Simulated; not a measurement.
Geometry optimisation: input, command and trajectory.

```yaml
crystal:
  lattice:
    - [8.0998378721, 0.0, 0.0]
    - [0.0, 4.2984964492, 2.4198485518]
    - [0.0, -4.2984964492, 2.4198485518]
  atoms:
    - { symbol: Si, position: [0.9372702929, 0.6684823448, 0.3405033688] }
    - { symbol: Si, position: [0.4372702929, 0.3405033688, 0.6684823448] }
    - { symbol: Si, position: [0.5627297071, 0.6684823448, 0.3405033688] }
    - { symbol: Si, position: [0.0627297071, 0.3405033688, 0.6684823448] }
    - { symbol: O, position: [0.0, 0.6156760394, 0.6156760394] }
    - { symbol: O, position: [0.5479446808, 0.0349261559, 0.4594263745] }
    - { symbol: O, position: [0.25, 0.2531616109, 0.5628148124] }
    - { symbol: O, position: [0.4520553192, 0.4594263745, 0.0349261559] }
    - { symbol: O, position: [0.75, 0.5628148124, 0.2531616109] }
    - { symbol: O, position: [0.0479446808, 0.4594263745, 0.0349261559] }
    - { symbol: O, position: [0.5, 0.6156760394, 0.6156760394] }
    - { symbol: O, position: [0.9520553192, 0.0349261559, 0.4594263745] }
basis:
  ecutwfc: 420
kpoints:
  mp_grid: { grid: [4, 6, 6] }
hamiltonian:
  xc: lda
scf:
  occupations: { method: gaussian, width: 0.02 }
output:
  forces: true
  stress: true
  eigenvalues: true
relax:
  adjacent_minimum: "off"
  f_tol: 0.01
  max_steps: 30
  cell: { stress_tol: 0.1, fix: [volume] }
```

```bash
dft run input.yaml --threads 2 --pin off --max-ram 5120MiB --backend cpu --events-out ev --progress --plain --runs-dir out
```

Computed with an electronic-structure code, DFT LDA, scalar-relativistic, plane waves, PAW.

The volume is held at 0.94 times that of the relaxed cell.

Of 5 frames 4 are shown, positions in Å and forces in eV/Å; the SCF threshold varies from step to step. Steps run on the plane waves of an earlier cell, with a Pulay correction in the pressure. The basis is chosen afresh for the last frame, the zero of the energies, and at times for earlier ones too; energy and pressure step there, also at an unchanged geometry.

```xyz
12
Lattice="8.0998 0.0000 0.0000 0.0000 4.2985 2.4198 0.0000 -4.2985 2.4198" Properties=species:S:1:pos:R:3:forces:R:3 pbc="T T T" step=1 free_energy_over_end_meV_per_atom=6.77 pressure_GPa=6.40
Si    7.5917    1.4098    2.4416    0.0010   -0.0054   -0.0007
Si    3.5418   -1.4098    2.4416    0.0010    0.0054   -0.0007
Si    4.5580    1.4098    2.4416   -0.0010   -0.0054   -0.0007
Si    0.5081   -1.4098    2.4416   -0.0010    0.0054   -0.0007
O     0.0000    0.0000    2.9797    0.0000    0.0000    0.4188
O     4.4383   -1.8247    1.1963    0.2974    0.2507   -0.0274
O     2.0250   -1.3310    1.9745    0.0000    0.0788   -0.3624
O     3.6616    1.8247    1.1963   -0.2974   -0.2507   -0.0274
O     6.0749    1.3310    1.9745    0.0000   -0.0788   -0.3624
O     0.3883    1.8247    1.1963    0.2974   -0.2507   -0.0274
O     4.0499    0.0000    2.9797    0.0000    0.0000    0.4188
O     7.7115   -1.8247    1.1963   -0.2974    0.2507   -0.0274
12
Lattice="8.1038 0.0000 0.0000 0.0000 4.3027 2.4163 0.0000 -4.3027 2.4163" Properties=species:S:1:pos:R:3:forces:R:3 pbc="T T T" step=2 free_energy_over_end_meV_per_atom=4.56 pressure_GPa=5.49
Si    7.5952    1.4093    2.4380   -0.0022    0.0052   -0.0004
Si    3.5433   -1.4093    2.4380   -0.0022   -0.0052   -0.0004
Si    4.5604    1.4093    2.4380    0.0022    0.0052   -0.0004
Si    0.5086   -1.4093    2.4380    0.0022   -0.0052   -0.0004
O     0.0000    0.0000    2.9858    0.0000    0.0000    0.3461
O     4.4472   -1.8215    1.1936    0.2476    0.2107   -0.0221
O     2.0259   -1.3265    1.9632    0.0000    0.0673   -0.3013
O     3.6565    1.8215    1.1936   -0.2476   -0.2107   -0.0221
O     6.0778    1.3265    1.9632    0.0000   -0.0673   -0.3013
O     0.3953    1.8215    1.1936    0.2476   -0.2107   -0.0221
O     4.0519    0.0000    2.9858    0.0000    0.0000    0.3461
O     7.7084   -1.8215    1.1936   -0.2476    0.2107   -0.0221
12
Lattice="8.1077 0.0000 0.0000 0.0000 4.3121 2.4099 0.0000 -4.3121 2.4099" Properties=species:S:1:pos:R:3:forces:R:3 pbc="T T T" step=3 free_energy_over_end_meV_per_atom=0.20 pressure_GPa=1.09
Si    7.5965    1.4066    2.4310    0.1728    0.0803    0.0449
Si    3.5427   -1.4066    2.4310    0.1728   -0.0803    0.0449
Si    4.5651    1.4066    2.4310   -0.1728    0.0803    0.0449
Si    0.5112   -1.4066    2.4310   -0.1728   -0.0803    0.0449
O     0.0000    0.0000    3.0255    0.0000    0.0000   -0.0235
O     4.4836   -1.7983    1.1861   -0.0548   -0.0524   -0.0066
O     2.0269   -1.3040    1.9198    0.0000   -0.0100   -0.0531
O     3.6242    1.7983    1.1861    0.0548    0.0524   -0.0066
O     6.0808    1.3040    1.9198    0.0000    0.0100   -0.0531
O     0.4297    1.7983    1.1861   -0.0548    0.0524   -0.0066
O     4.0539    0.0000    3.0255    0.0000    0.0000   -0.0235
O     7.6780   -1.7983    1.1861    0.0548   -0.0524   -0.0066
12
Lattice="8.1187 0.0000 0.0000 0.0000 4.3067 2.4096 0.0000 -4.3067 2.4096" Properties=species:S:1:pos:R:3:forces:R:3 pbc="T T T" step=5 free_energy_over_end_meV_per_atom=0.00 pressure_GPa=1.43
Si    7.6084    1.4071    2.4313   -0.0009   -0.0011    0.0007
Si    3.5490   -1.4071    2.4313   -0.0009    0.0011    0.0007
Si    4.5697    1.4071    2.4313    0.0009   -0.0011    0.0007
Si    0.5103   -1.4071    2.4313    0.0009    0.0011    0.0007
O     0.0000    0.0000    3.0227    0.0000    0.0000    0.0004
O     4.4848   -1.7970    1.1858   -0.0035    0.0010    0.0003
O     2.0297   -1.3100    1.9213    0.0000    0.0013   -0.0025
O     3.6339    1.7970    1.1858    0.0035   -0.0010    0.0003
O     6.0890    1.3100    1.9213    0.0000   -0.0013   -0.0025
O     0.4255    1.7970    1.1858   -0.0035   -0.0010    0.0003
O     4.0593    0.0000    3.0227    0.0000    0.0000    0.0004
O     7.6932   -1.7970    1.1858    0.0035    0.0010    0.0003
```

Time: 62 s on 2 threads of Arm Neoverse V2, with other jobs on the host, peak memory 0.5 GiB.